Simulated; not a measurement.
A relaxation computed with an electronic-structure code, from input to last step.

```yaml
crystal:
  lattice:
    - [0.0, 5.6339015199, 5.6339015199]
    - [5.6339015199, 0.0, 5.6339015199]
    - [5.6339015199, 5.6339015199, 0.0]
  atoms:
    - { symbol: Ba, position: [0.25, 0.25, 0.25] }
    - { symbol: Ba, position: [0.75, 0.75, 0.75] }
    - { symbol: Cu, position: [0.5, 0.5, 0.5] }
    - { symbol: Cu, position: [0.0, 0.0, 0.0] }
    - { symbol: Cu, position: [0.796477382, 0.4365825544, 0.5634174456] }
    - { symbol: Cu, position: [0.296477382, 0.703522618, 0.0634174456] }
    - { symbol: Cu, position: [0.0634174456, 0.9365825544, 0.296477382] }
    - { symbol: Cu, position: [0.296477382, 0.9365825544, 0.703522618] }
    - { symbol: Cu, position: [0.9365825544, 0.296477382, 0.0634174456] }
    - { symbol: Cu, position: [0.9365825544, 0.703522618, 0.296477382] }
    - { symbol: Cu, position: [0.0634174456, 0.296477382, 0.703522618] }
    - { symbol: Cu, position: [0.5634174456, 0.4365825544, 0.203522618] }
    - { symbol: Cu, position: [0.203522618, 0.4365825544, 0.796477382] }
    - { symbol: Cu, position: [0.4365825544, 0.203522618, 0.5634174456] }
    - { symbol: Cu, position: [0.203522618, 0.796477382, 0.5634174456] }
    - { symbol: Cu, position: [0.4365825544, 0.5634174456, 0.796477382] }
    - { symbol: Cu, position: [0.5634174456, 0.796477382, 0.4365825544] }
    - { symbol: Cu, position: [0.796477382, 0.203522618, 0.4365825544] }
    - { symbol: Cu, position: [0.796477382, 0.5634174456, 0.203522618] }
    - { symbol: Cu, position: [0.0634174456, 0.703522618, 0.9365825544] }
    - { symbol: Cu, position: [0.703522618, 0.296477382, 0.9365825544] }
    - { symbol: Cu, position: [0.703522618, 0.9365825544, 0.0634174456] }
    - { symbol: Cu, position: [0.296477382, 0.0634174456, 0.9365825544] }
    - { symbol: Cu, position: [0.9365825544, 0.0634174456, 0.703522618] }
    - { symbol: Cu, position: [0.703522618, 0.0634174456, 0.296477382] }
    - { symbol: Cu, position: [0.5634174456, 0.203522618, 0.796477382] }
    - { symbol: Cu, position: [0.4365825544, 0.796477382, 0.203522618] }
    - { symbol: Cu, position: [0.203522618, 0.5634174456, 0.4365825544] }
basis:
  ecutwfc: 420
kpoints:
  mp_grid: { grid: [6, 6, 6] }
hamiltonian:
  xc: pbe
scf:
  occupations: { method: gaussian, width: 0.1 }
output:
  forces: true
  stress: true
  eigenvalues: true
relax:
  adjacent_minimum: "off"
  f_tol: 0.01
  max_steps: 30
```

```bash
dft run input.yaml --threads 4 --pin off --max-ram 10240MiB --backend cpu --events-out ev --progress --plain --runs-dir out
```

The calculation used DFT PBE, scalar-relativistic, plane waves, PAW.

The volume is held at 0.88 times that of the relaxed cell.

Of 4 frames 3 are shown, positions in Å and forces in eV/Å; the SCF threshold varies from step to step.

```xyz
28
Lattice="0.0000 5.6339 5.6339 5.6339 0.0000 5.6339 5.6339 5.6339 0.0000" Properties=species:S:1:pos:R:3:forces:R:3 pbc="T T T" step=1 free_energy_over_end_meV_per_atom=0.19
Ba    2.8170    2.8170    2.8170    0.0000    0.0000    0.0000
Ba    8.4509    8.4509    8.4509    0.0000    0.0000    0.0000
Cu    5.6339    5.6339    5.6339    0.0000    0.0000    0.0000
Cu    0.0000    0.0000    0.0000    0.0000    0.0000    0.0000
Cu    5.6339    7.6615    6.9469    0.0000    0.0314    0.0724
Cu    4.3209    2.0276    5.6339   -0.0724    0.0314    0.0000
Cu    6.9469    2.0276    5.6339    0.0724    0.0314    0.0000
Cu    9.2402    5.6339    6.9469   -0.0314    0.0000    0.0724
Cu    2.0276    5.6339    6.9469    0.0314    0.0000    0.0724
Cu    5.6339    6.9469    9.2402    0.0000    0.0724   -0.0314
Cu    5.6339    4.3209    2.0276    0.0000   -0.0724    0.0314
Cu    3.6063    4.3209    5.6339   -0.0314   -0.0724    0.0000
Cu    6.9469    5.6339    3.6063    0.0724    0.0000   -0.0314
Cu    4.3209    5.6339    3.6063   -0.0724    0.0000   -0.0314
Cu    7.6615    4.3209    5.6339    0.0314   -0.0724    0.0000
Cu    7.6615    6.9469    5.6339    0.0314    0.0724    0.0000
Cu    6.9469    5.6339    7.6615    0.0724    0.0000    0.0314
Cu    3.6063    6.9469    5.6339   -0.0314    0.0724    0.0000
Cu    4.3209    5.6339    7.6615   -0.0724    0.0000    0.0314
Cu    9.2402    5.6339    4.3209   -0.0314    0.0000   -0.0724
Cu    6.9469    9.2402    5.6339    0.0724   -0.0314    0.0000
Cu    5.6339    4.3209    9.2402    0.0000   -0.0724   -0.0314
Cu    5.6339    6.9469    2.0276    0.0000    0.0724    0.0314
Cu    4.3209    9.2402    5.6339   -0.0724   -0.0314    0.0000
Cu    2.0276    5.6339    4.3209    0.0314    0.0000   -0.0724
Cu    5.6339    7.6615    4.3209    0.0000    0.0314   -0.0724
Cu    5.6339    3.6063    6.9469    0.0000   -0.0314    0.0724
Cu    5.6339    3.6063    4.3209    0.0000   -0.0314   -0.0724
28
Lattice="0.0000 5.6339 5.6339 5.6339 0.0000 5.6339 5.6339 5.6339 0.0000" Properties=species:S:1:pos:R:3:forces:R:3 pbc="T T T" step=2 free_energy_over_end_meV_per_atom=0.07
Ba    2.8170    2.8170    2.8170    0.0000    0.0000    0.0000
Ba    8.4509    8.4509    8.4509    0.0000    0.0000    0.0000
Cu    5.6339    5.6339    5.6339    0.0000    0.0000    0.0000
Cu    0.0000    0.0000    0.0000    0.0000    0.0000    0.0000
Cu    5.6339    7.6622    6.9489    0.0000    0.0177    0.0461
Cu    4.3189    2.0283    5.6339   -0.0461    0.0177    0.0000
Cu    6.9489    2.0283    5.6339    0.0461    0.0177    0.0000
Cu    9.2395    5.6339    6.9489   -0.0177    0.0000    0.0461
Cu    2.0283    5.6339    6.9489    0.0177    0.0000    0.0461
Cu    5.6339    6.9489    9.2395    0.0000    0.0461   -0.0177
Cu    5.6339    4.3189    2.0283    0.0000   -0.0461    0.0177
Cu    3.6056    4.3189    5.6339   -0.0177   -0.0461    0.0000
Cu    6.9489    5.6339    3.6056    0.0461    0.0000   -0.0177
Cu    4.3189    5.6339    3.6056   -0.0461    0.0000   -0.0177
Cu    7.6622    4.3189    5.6339    0.0177   -0.0461    0.0000
Cu    7.6622    6.9489    5.6339    0.0177    0.0461    0.0000
Cu    6.9489    5.6339    7.6622    0.0461    0.0000    0.0177
Cu    3.6056    6.9489    5.6339   -0.0177    0.0461    0.0000
Cu    4.3189    5.6339    7.6622   -0.0461    0.0000    0.0177
Cu    9.2395    5.6339    4.3189   -0.0177    0.0000   -0.0461
Cu    6.9489    9.2395    5.6339    0.0461   -0.0177    0.0000
Cu    5.6339    4.3189    9.2395    0.0000   -0.0461   -0.0177
Cu    5.6339    6.9489    2.0283    0.0000    0.0461    0.0177
Cu    4.3189    9.2395    5.6339   -0.0461   -0.0177    0.0000
Cu    2.0283    5.6339    4.3189    0.0177    0.0000   -0.0461
Cu    5.6339    7.6622    4.3189    0.0000    0.0177   -0.0461
Cu    5.6339    3.6056    6.9489    0.0000   -0.0177    0.0461
Cu    5.6339    3.6056    4.3189    0.0000   -0.0177   -0.0461
28
Lattice="0.0000 5.6339 5.6339 5.6339 0.0000 5.6339 5.6339 5.6339 0.0000" Properties=species:S:1:pos:R:3:forces:R:3 pbc="T T T" step=4 free_energy_over_end_meV_per_atom=0.00
Ba    2.8170    2.8170    2.8170    0.0000    0.0000    0.0000
Ba    8.4509    8.4509    8.4509    0.0000    0.0000    0.0000
Cu    5.6339    5.6339    5.6339    0.0000    0.0000    0.0000
Cu    0.0000    0.0000    0.0000    0.0000    0.0000    0.0000
Cu    5.6339    7.6630    6.9523    0.0000   -0.0009    0.0003
Cu    4.3155    2.0291    5.6339   -0.0003   -0.0009    0.0000
Cu    6.9523    2.0291    5.6339    0.0003   -0.0009    0.0000
Cu    9.2387    5.6339    6.9523    0.0009    0.0000    0.0003
Cu    2.0291    5.6339    6.9523   -0.0009    0.0000    0.0003
Cu    5.6339    6.9523    9.2387    0.0000    0.0003    0.0009
Cu    5.6339    4.3155    2.0291    0.0000   -0.0003   -0.0009
Cu    3.6048    4.3155    5.6339    0.0009   -0.0003    0.0000
Cu    6.9523    5.6339    3.6048    0.0003    0.0000    0.0009
Cu    4.3155    5.6339    3.6048   -0.0003    0.0000    0.0009
Cu    7.6630    4.3155    5.6339   -0.0009   -0.0003    0.0000
Cu    7.6630    6.9523    5.6339   -0.0009    0.0003    0.0000
Cu    6.9523    5.6339    7.6630    0.0003    0.0000   -0.0009
Cu    3.6048    6.9523    5.6339    0.0009    0.0003    0.0000
Cu    4.3155    5.6339    7.6630   -0.0003    0.0000   -0.0009
Cu    9.2387    5.6339    4.3155    0.0009    0.0000   -0.0003
Cu    6.9523    9.2387    5.6339    0.0003    0.0009    0.0000
Cu    5.6339    4.3155    9.2387    0.0000   -0.0003    0.0009
Cu    5.6339    6.9523    2.0291    0.0000    0.0003   -0.0009
Cu    4.3155    9.2387    5.6339   -0.0003    0.0009    0.0000
Cu    2.0291    5.6339    4.3155   -0.0009    0.0000   -0.0003
Cu    5.6339    7.6630    4.3155    0.0000   -0.0009   -0.0003
Cu    5.6339    3.6048    6.9523    0.0000    0.0009    0.0003
Cu    5.6339    3.6048    4.3155    0.0000    0.0009   -0.0003
```

It took 3.2 min on 4 threads of Arm Neoverse V1 (shared host), peak memory 2.9 GiB.